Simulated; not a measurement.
Runs of the program on Nb. The structure is cubic, space group Im-3m (No. 229). Conventional cell: a = 3.328 Å, b = 3.328 Å, c = 3.328 Å, α = 90.00°, β = 90.00°, γ = 90.00°. Nb (site symmetry m-3m) is surrounded by 8 Nb at 2.88 Å.

| task | level | spin | cell | k mesh | cutoff (eV) | smearing | crystal symmetry | basis error allowed | other keys | mesh quality | gap on the mesh (eV) | pressure (GPa) |
| --- | --- | --- | --- | --- | --- | --- | --- | --- | --- | --- | --- | --- |
| atomic charges | r2SCAN+D4 | off | cell stretched | 11 × 11 × 11 | 171 | cold 0.1 eV | detect False | 0.002 eV/atom | crystal.symmetry = detect False | not flagged | none | -27.9 |
| single point | PBE | off | as given | 7 × 7 × 7 | 192 | fermi-dirac 0.02 eV | - | 0.003 eV/atom | - | coarse | none | (a) |
| single point | PBE | off | cell strained at random at fixed volume | 11 × 11 × 11 | 225 | fermi-dirac 0.05 eV | - | 0.001 eV/atom | - | not flagged | none | -2.1 |
| band structure | PBEsol-PBE | collinear, ferromagnetic start | cell squeezed | 11 × 11 × 11 | 289 | fermi-dirac 0.15 eV | - | 0.0001 eV/atom | hamiltonian.pseudopotentials.lapw.basis_error = 0.0001 | not flagged | - | 6.1 |

Alike in all rows: potentials or basis all-electron LAPW, scalar-relativistic.

Estimate the missing entries.

(a) -1.9.

Caveats: some runs use coarse meshes; pairwise dispersion overbinds metals, which lowers pressure and volume (some runs); the starting moments weren't kept (some runs).

A k mesh can miss the band edges, and the runs leave out spin-orbit coupling on Nb.

A gap of «none» marks a metal or a gap under the smearing width.

The runs don't all hold the same shells in valence.

Timing: 4 timed runs behind this needed 0.8 to 39 s of wall time each, on one thread of AMD EPYC 7R13 (Zen 3) or AMD EPYC 9R45 (Zen 5). Among them: PBEsol-PBE band structure, 10 s; PBE single point (2 runs), 0.8 to 39 s each. Launch command: `dft run input.yaml --threads 1 --pin off --max-ram 2560MiB --backend cpu --events-out ev --progress --plain --runs-dir out`. The times give a sense of scale, and aren't a controlled comparison. The hosts were shared with other jobs. The program was a development build.
